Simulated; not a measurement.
The system is RbVF3.

```
Rb V F
1.0
     4.18200    0.00000    0.00000
     0.00000    4.18200    0.00000
     0.00000    0.00000    4.18200
Rb V F
1 1 3
Direct
  0.00000 0.00000 0.00000
  0.50000 0.50000 0.50000
  0.50000 0.00000 0.50000
  0.00000 0.50000 0.50000
  0.50000 0.50000 0.00000
```

Alike in all runs: program unnamed; functional PBE; potentials or basis built-in PAW; cutoff 420 eV (not typed: the program's choice for these potentials); k mesh 7 × 7 × 7; occupations fermi-dirac, width 0.05 eV.

Starts and where they ended:

| start | free energy over the lowest (meV/atom) | net moment (μB) | site or absolute moments (μB) | gap |
| --- | --- | --- | --- | --- |
| no spin polarisation | 303.0 | - | - | none (metal or under the smearing width) |
| collinear spin, random start of up to 0.7 μB | 0.0 | 3.00 | Rb +0.00; V +2.23; F +0.03 | 0.87 eV |
| collinear spin, ferromagnetic start of up to 2 μB | 0.0 | 3.00 | Rb +0.00; V +2.23; F +0.03 | 0.87 eV |

Allowing spin polarisation gains 303 meV/atom. A still lower state may exist.

Caveats: odd divisions of the mesh miss points on the zone boundary, where band edges often lie, so the gap on the mesh can be too wide (some runs); an odd number of electrons without spin polarisation forces a metal (some runs); a magnetic or distorted state may lie lower (some runs); semilocal functionals often make such compounds metallic where correlation or magnetic order opens a gap, which also shifts bond lengths (some runs).

Cost: 3 timed runs behind this (PBE single point; inputs of 5 atoms) needed 1.4 to 4.5 s of wall time each, on 2 threads of Arm Neoverse V1. Launch command: `dft run input.yaml --threads 2 --pin off --max-ram 5632MiB --backend cpu --events-out ev --progress --plain --runs-dir out`. The hosts were shared, and the program was a development build.
